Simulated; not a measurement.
CrN, 2 atoms in the cell. The structure is cubic, space group F-43m (No. 216). Conventional cell: a = 4.400 Å, b = 4.400 Å, c = 4.400 Å, α = 90.00°, β = 90.00°, γ = 90.00°. Cr (site symmetry -43m) has 4 N at 1.91 Å as nearest neighbours. N (site symmetry -43m) has 4 Cr at 1.91 Å as nearest neighbours. The cell comes from a database or a generator and needn't be the stable form of this composition.

```yaml
Program: an electronic-structure code
Task: relaxation of cell and atoms
Functional: PBEsol
Potentials_or_basis: built-in PAW
Cutoff: "420 eV (not typed: the program's choice for these potentials)"
k_mesh: 10 × 10 × 10
Occupations: fermi-dirac, width 0.05 eV
Spin: collinear spin, ferromagnetic start
Starting_moments: "[3.0, 0.0] μB"
Hubbard_terms: Cr d U = 4 eV
Hubbard_projectors: ortho-atomic (the default)
Double_counting: fll (the default)
```

Potentials or basis: built-in PAW.

Run with:

```console
$ dft run input.yaml --threads 2 --pin off --max-ram 5632MiB --backend cpu --events-out ev --progress --plain --runs-dir out
```

Hardware: 2 threads of Intel(R) Xeon(R) Platinum 8375C CPU @ 2.90GHz (Ice Lake), with other jobs on the host.

Question: Estimate the wall time of this run.

Answer: Wall time 26 s on 2 threads of Intel(R) Xeon(R) Platinum 8375C CPU @ 2.90GHz (Ice Lake) (shared host), peak memory 0.41 GiB. Counts: scf iterations 75, plane waves 459, k points 47, bands 15, ion steps 10.
